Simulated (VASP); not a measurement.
# AlAs (F-43m) in VASP: a series of runs

Runs on AlAs. Level: PBE. Tasks: G0W0 quasiparticle levels.

Everything below comes from runs of VASP 6.6.1. Logs are shortened: lines on timing, memory, paths and dates and some standing lists are left out, and cuts for length are marked.

## Step 1: The structure

Symmetry: F-43m, No. 216, cubic system. The conventional cell has a = 5.661 Å, b = 5.661 Å, c = 5.661 Å, α = 90.00°, β = 90.00°, γ = 90.00°. Around As (site symmetry -43m) lie 4 Al at 2.45 Å. Al (site symmetry -43m) is surrounded by 4 As at 2.45 Å.

## Step 2: G0W0 quasiparticle levels, PBE

Input file POSCAR:

```
AlAs
1.0
    0.0000000000      2.8304000000      2.8304000000
    2.8304000000      0.0000000000      2.8304000000
    2.8304000000      2.8304000000      0.0000000000
As Al
1 1
Direct
    0.7500000000      0.7500000000      0.7500000000
    0.0000000000      0.0000000000      0.0000000000
```

Input file INCAR.step1:

```
PREC = Accurate
ENCUT = 450
EDIFF = 1E-8
ISMEAR = 0
SIGMA = 0.01
LREAL = False
LASPH = True
NELM = 60
ALGO = Normal
LWAVE = True
LCHARG = False
GGA = PE
```

Input file INCAR.step2:

```
PREC = Accurate
ENCUT = 450
EDIFF = 1E-8
ISMEAR = 0
SIGMA = 0.01
LREAL = False
LASPH = True
NELM = 1
ALGO = Exact
LWAVE = True
LCHARG = False
GGA = PE
NBANDS = 185
LOPTICS = True
ISTART = 1
```

Input file INCAR.step3:

```
PREC = Accurate
ENCUT = 450
EDIFF = 1E-8
ISMEAR = 0
SIGMA = 0.01
LREAL = False
LASPH = True
ALGO = EVGW0
LWAVE = False
LCHARG = False
GGA = PE
NELMGW = 1
NBANDS = 185
ENCUTGW = 200
NOMEGA = 48
PRECFOCK = Fast
ISTART = 1
NBANDSGW = 12
```

Input file KPOINTS:

```
regular mesh
0
Gamma
  3 3 3
```

Potentials or basis: VASP PAW PBE potentials, release 64 (As_GW, Al_GW).

Run with:

```console
$ cat potpaw_PBE.64/As_GW/POTCAR potpaw_PBE.64/Al_GW/POTCAR > POTCAR
$ cp INCAR.step1 INCAR
$ mpirun -np 1 vasp_std > vasp.out
$ cp INCAR.step2 INCAR
$ mpirun -np 1 vasp_std > vasp.out
$ cp INCAR.step3 INCAR
$ mpirun -np 1 vasp_std > vasp.out
```

OUTCAR:

```text
PREC = Accurate
   ENCUT = 450
   EDIFF = 1E-8
   ISMEAR = 0
   LREAL = False
   LASPH = True
   GGA = PE
   NELMGW = 1
   ENCUTGW = 200
   PRECFOCK = Fast
   ISTART = 1

 Found      4 irreducible k-points:

 Following reciprocal coordinates:
            Coordinates               Weight
  0.000000  0.000000  0.000000      1.000000
  0.333333  0.000000  0.000000      8.000000
  0.333333  0.333333  0.000000      6.000000
 -0.333333  0.333333  0.000000     12.000000
   k-points           NKPTS =      4   k-points in BZ     NKDIM =     27   number of bands    NBANDS=    185
   number of dos      NEDOS =    301   number of ions     NIONS =      2
   total plane-waves  NPLWV =  21952
   dimension x,y,z NGX =    28 NGY =   28 NGZ =   28
   dimension x,y,z NGXF=    56 NGYF=   56 NGZF=   56
   ions per type =               1   1
   NGX,Y,Z   is equivalent  to a cutoff of  11.63, 11.63, 11.63 a.u.
   NGXF,Y,Z  is equivalent  to a cutoff of  23.26, 23.26, 23.26 a.u.
 SYSTEM =  unknown system
   PREC   = accura    normal or accurate (medium, high low for compatibility)
   ISTART =      1    job   : 0-new  1-cont  2-samecut
   ICHARG =      0    charge: 1-file 2-atom 10-const
   ISPIN  =      1    spin polarized calculation?
   LNONCOLLINEAR =      F non collinear calculations
   LSORBIT =      F    spin-orbit coupling
   LASPH  =      T    aspherical Exc in radial PAW
   ENCUT  =  450.0 eV  33.07 Ry    5.75 a.u.   6.92  6.92  6.92*2*pi/ulx,y,z
   NELM   =     60;   NELMIN=  2; NELMDL=  0     # of ELM steps
   EDIFF  = 0.1E-07   stopping-criterion for ELM
   LREAL  =      F    real-space projection
   EDIFFG = 0.1E-06   stopping-criterion for IOM
   NSW    =      0    number of steps for IOM
   IBRION =     -1    ionic relax: 0-MD 1-quasi-New 2-CG
   NFREE  =      0    steps in history (QN), initial steepest desc. (CG)
   ISIF   =      0    stress and relaxation
   ISYM   =      3    0-nonsym 1-usesym 2-fastsym
   POTIM  = 0.5000    time-step for ionic-motion
   TEBEG  =    0.0;   TEEND  =   0.0 temperature during run
   PSTRESS=    0.0 pullay stress
   NELECT =       8.0000    total number of electrons
   NUPDOWN=      -1.0000    fix difference up-down
   EMIN   =  10.00;   EMAX   =-10.00  energy-range for DOS
   EFERMI =   0.00;   METHOD = LEGACY
   ISMEAR =     0;   SIGMA  =   0.01  broadening in eV -4-tet -1-fermi 0-gaus
   EFERMI_NEDOS =   21; number of points for ismear=-14 and -15
   IALGO  =     38    algorithm
   IMIX   =      4    mixing-type and parameters
     AMIX     =   0.40;   BMIX     =  1.00
     AMIX_MAG =   1.60;   BMIX_MAG =  1.00
  volume/ion in A,a.u.               =      22.67       153.02
  Fermi-wavevector in a.u.,A,eV,Ry     =   0.918150  1.735052 11.469706  0.843000
  Thomas-Fermi vector in A             =   2.043199
   LORBIT       =      0    0 simple, 1 ext, 2 COOP (PROOUT), +10 PAW based schemes
   GGA     = PE    functional components
   LHFCALC =     T    Hartree Fock is set to
   PRECFOCK=fast      Normal, Fast or Accurate (Low or Medium for compatibility)
   ENCUT4O =  -1.0   cutoff for four orbital integrals eV
   NKREDX  =     1    reduce k-point grid by
   NKREDY  =     1    reduce k-point grid by
   NKREDZ  =     1    reduce k-point grid by
   AEXX    =    1.0000 exact exchange contribution
   HFSCREEN=    0.0000 screening length (either q_TF or 0.3 A-1)
   HFSCREENC=   0.0000 screening length for correlation (either q_TF or 0.3 A-1)
   ENCUTFOCK=  -1.0 apply spherical cutoff to Coloumb kernel
   IVDW    =     0    specifies the selected vdW correction
   LEPSILON=     F    determine dielectric tensor
   LRPA    =     F    only Hartree local field effects (RPA)
   LRPAFORCE           =     F    calculate RPA forces
   ENCUTGW             = 200.0    cutoff for response function in eV
   ENCUTGWSOFT         = 160.0    soft cutoff for Coulomb kernel in GW response function in eV
   ENCUTLF             =  -1.0    cutoff for local field effects
   NELMGW              =     1    number of iterations in solving QP/BSE equation
   NELMHF              =     1    number of iterations in the inner HF iteration
   NKREDLFX            =     1    NKREDLFY  =   1   NKREDLFZ  =   1
 non-spin polarized calculation
 Gauss-broadening in eV      SIGMA  =   0.01
  energy-cutoff  :      450.00
  volume of cell :       45.35
 maximum number of plane-waves:      1002
  NGX = 16; NGY = 16; NGZ = 16
   NGX = 13   NGY = 13   NGZ = 13
 maximum number of plane-waves:       302

 QP shifts <psi_nk| G(iteration)W_0 |psi_nk>: iteration 1
 for sc-GW calculations column KS-energies equals QP-energies in previous step
 and V_xc(KS)=  KS-energies - (<T + V_ion + V_H > + <T+V_H+V_ion>^1  + <V_x>^1)

 k-point   1 :       0.0000    0.0000    0.0000
  band No.  KS-energies  QP-energies   sigma(KS)   V_xc(KS)     V^pw_x(r,r')   Z            occupation Imag(sigma)

      1      -8.3334      -9.0334     -11.8430     -10.8834     -17.8582       0.7295       2.0000       1.2283
      2       3.5353       2.8470     -12.1884     -11.2964     -13.6192       0.7717       2.0000       0.0689
      3       3.5353       2.8470     -12.1884     -11.2964     -13.6192       0.7717       2.0000       0.0689
      4       3.5353       2.8470     -12.1884     -11.2964     -13.6192       0.7717       2.0000       0.0689
      5       5.5669       5.9123      -9.4705      -9.9194      -5.1830       0.7694       0.0000      -0.0815
      6       7.7457       7.8531      -8.9862      -9.1275      -4.4303       0.7598       0.0000      -0.1080
      7       7.7457       7.8531      -8.9862      -9.1275      -4.4303       0.7598       0.0000      -0.1080
      8       7.7457       7.8531      -8.9862      -9.1275      -4.4303       0.7598       0.0000      -0.1080
      9      12.3652      12.2074      -7.6381      -7.4384      -2.1530       0.7905       0.0000      -0.3469
     10      12.4762      12.5630      -8.9581      -9.0745      -3.6484       0.7453       0.0000      -0.2061
     11      12.4762      12.5630      -8.9581      -9.0745      -3.6484       0.7453       0.0000      -0.2061
     12      14.9039      14.7494      -7.7692      -7.5650      -1.9594       0.7568       0.0000      -0.5318

 k-point   2 :       0.3333    0.0000    0.0000
  band No.  KS-energies  QP-energies   sigma(KS)   V_xc(KS)     V^pw_x(r,r')   Z            occupation Imag(sigma)

      1      -7.3745      -7.9584     -12.0608     -11.2376     -17.7919       0.7092       2.0000       1.0187
      2      -0.9944      -1.7401     -10.9856      -9.9704     -13.6264       0.7345       2.0000       0.1838
      3       2.8608       2.1457     -11.9602     -11.0329     -13.5167       0.7712       2.0000       0.0726
      4       2.8608       2.1457     -11.9602     -11.0329     -13.5167       0.7712       2.0000       0.0726
      5       5.8524       6.0277      -9.0212      -9.2496      -4.7830       0.7674       0.0000      -0.0807
      6       8.3245       8.4064      -8.8108      -8.9185      -4.1428       0.7609       0.0000      -0.1244
      7       8.3245       8.4064      -8.8108      -8.9185      -4.1428       0.7609       0.0000      -0.1244
      8      11.0142      11.0117      -8.9501      -8.9467      -3.6930       0.7410       0.0000      -0.2326
      9      12.5134      12.5323      -8.8411      -8.8664      -3.4158       0.7460       0.0000      -0.2756
     10      12.5134      12.5323      -8.8411      -8.8664      -3.4158       0.7460       0.0000      -0.2756
     11      12.8667      12.7774      -8.0161      -7.9010      -2.5536       0.7762       0.0000      -0.3449
     12      17.4350      17.4613      -8.7484      -8.7841      -2.4028       0.7363       0.0000      -0.6654

 k-point   3 :       0.3333    0.3333    0.0000
  band No.  KS-energies  QP-energies   sigma(KS)   V_xc(KS)     V^pw_x(r,r')   Z            occupation Imag(sigma)

      1      -7.0303      -7.5961     -12.1735     -11.3654     -17.7612       0.7002       2.0000       0.9309
      2      -0.7874      -1.4982     -11.2901     -10.3265     -13.8609       0.7376       2.0000       0.1708
      3       1.7176       0.9723     -11.5161     -10.5224     -13.3550       0.7500       2.0000       0.0865
      4       1.7176       0.9723     -11.5161     -10.5224     -13.3550       0.7500       2.0000       0.0865
      5       5.4596       5.4234      -8.2083      -8.1614      -4.0975       0.7729       0.0000      -0.0808
      6       6.4823       6.5005      -8.5042      -8.5278      -4.2607       0.7728       0.0000      -0.0863
      7      11.6514      11.7850      -9.6084      -9.7903      -4.1102       0.7345       0.0000      -0.2546
      8      11.6514      11.7850      -9.6084      -9.7903      -4.1102       0.7345       0.0000      -0.2546
      9      12.5423      12.7610      -9.6966      -9.9869      -4.2387       0.7533       0.0000      -0.2853
     10      14.4171      14.4627      -9.0467      -9.1078      -3.2591       0.7480       0.0000      -0.3931
     11      17.1579      17.1428      -8.5340      -8.5136      -2.2750       0.7411       0.0000      -0.6458
     12      17.7947      17.7541      -8.9812      -8.9271      -2.5870       0.7513       0.0000      -0.7934

 k-point   4 :      -0.3333    0.3333    0.0000
  band No.  KS-energies  QP-energies   sigma(KS)   V_xc(KS)     V^pw_x(r,r')   Z            occupation Imag(sigma)

      1      -6.4706      -7.0007     -12.5062     -11.7393     -17.8755       0.6913       2.0000       0.8237
      2      -1.5716      -2.3227     -11.0080      -9.9714     -13.9439       0.7246       2.0000       0.2116
      3      -0.0238      -0.7975     -10.6944      -9.6572     -12.8616       0.7460       2.0000       0.1267
      4       1.9772       1.2383     -11.6249     -10.6484     -13.3800       0.7567       2.0000       0.0817
      5       6.0685       6.0692      -8.3433      -8.3442      -4.1210       0.7730       0.0000      -0.0863
      6       9.8457       9.9043      -9.3642      -9.4414      -4.5482       0.7576       0.0000      -0.1601
      7      10.7797      10.8962      -9.1596      -9.3165      -3.8466       0.7424       0.0000      -0.2267
      8      11.0998      11.2490      -9.3543      -9.5560      -3.9734       0.7399       0.0000      -0.2336
      9      11.4261      11.5110      -9.1529      -9.2668      -3.8191       0.7448       0.0000      -0.2320
     10      12.3725      12.3800      -8.8535      -8.8635      -3.5306       0.7565       0.0000      -0.2588
     11      17.8105      17.7027      -8.1636      -8.0199      -2.0343       0.7504       0.0000      -0.6814
     12      18.2421      18.1170      -8.3158      -8.1484      -2.0993       0.7471       0.0000      -0.7499
```

Run time: 25 s. Hardware: 1 thread of Intel Xeon 6975P-C (Granite Rapids), shared host; peak memory 0.35 GiB.

These settings aren't checked as converged: the numbers below hold their error.

What came out:

```yaml
Band_gap_on_the_k_mesh_mean-field_level: 1.92 eV, indirect (least direct gap 2.03 eV)
Quasiparticle_gap: 2.58 eV
Least_direct_quasiparticle_gap: 3.07 eV
```

Caveat: the k mesh is coarse (spacing up to 0.64 Å⁻¹), so the values aren't converged; bands, screening cutoff and mesh are small and nothing is extrapolated, so the quasiparticle values aren't converged; an odd mesh through Γ misses points on the zone boundary, where band edges often lie.

(Part 1 of 2 ends here.)
